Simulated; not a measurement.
## Vibrational response of Mo3Ir

These are results of an electronic-structure code, DFT PBE, scalar-relativistic, plane waves, PAW, not measurements. Settings: 420 eV plane-wave cutoff, Γ-centred 8×8×8 mesh, Fermi-Dirac smearing of 0.15 eV. No spin polarisation. Phonons by linear response, acoustic sum rule imposed.

The cell, relaxed at this level:
```
Mo Ir
1.0
     4.99314    0.00000    0.00000
     0.00000    4.99314    0.00000
     0.00000    0.00000    4.99314
Mo Ir
6 2
Cartesian
  2.4966 1.2483 0.0000
  2.4966 3.7449 0.0000
  1.2483 0.0000 2.4966
  3.7449 0.0000 2.4966
  0.0000 2.4966 1.2483
  0.0000 2.4966 3.7449
  2.4966 2.4966 2.4966
  0.0000 0.0000 0.0000
```

It was relaxed at this level from a Materials Project cell. In a metal, frequencies depend on the k mesh and the smearing, soft modes most. Spin–orbit coupling is left out, which matters for heavy elements.

(1) Is this structure stable against zone-centre distortions?

(2) List the optical modes at Γ (i marks imaginary ones).

## Answers

(1) Yes, at Γ: no optical mode is imaginary. Strains and other wave vectors aren't tested by this run.

(2)
```
frequency (cm⁻¹)  degeneracy
              86           3
             106           3
             123           3
             149           3
             174           3
             191           3
             236           1
             260           2
```

The PBE phonon run behind this needed 12 min (wall time) on one thread of Intel Xeon Platinum 8488C (Sapphire Rapids), with a peak memory of 1.5 GiB. Launch command: `dft run input.yaml --threads 1 --pin off --max-ram 2560MiB --backend cpu --events-out ev --progress --plain --runs-dir out`. The host was shared, so the time is rough. The program was a development build.
